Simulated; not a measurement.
**Nb: equation of state with LDA**

Nb:

```xyz
1
Lattice="-1.6640 1.6640 1.6640 1.6640 -1.6640 1.6640 1.6640 1.6640 -1.6640" Properties=species:S:1:pos:R:3 pbc="T T T"
Nb    0.0000    0.0000    0.0000
```

| Quantity | Value |
| --- | --- |
| Program | unnamed code |
| Task | equation of state |
| Functional | LDA |
| Potentials or basis | built-in PAW |
| Cutoff | 420 eV |
| Density cutoff | 1680 eV |
| k mesh | 11 × 11 × 11 |
| Occupations | fermi-dirac, width 0.05 eV |
| Spin | no spin polarisation |

```
Equilibrium volume : 17.19 Å³/atom (rough: see the caveat)
Bulk modulus       : 187 GPa (rough)
```

Energy against volume, from the lowest point:
| volume (Å³/atom) | energy (meV/atom) |
| --- | --- |
| 17.322 | 0.00 |
| 17.691 | 7.53 |
| 18.060 | 23.16 |
| 18.428 | 46.24 |
| 18.797 | 76.11 |
| 19.165 | 112.19 |
| 19.534 | 153.89 |

All runs of the series together: 3.2 s on 2 threads of Arm Neoverse V2, on a shared host.

Caveat: the minimum lies near or beyond the end of the volumes run.
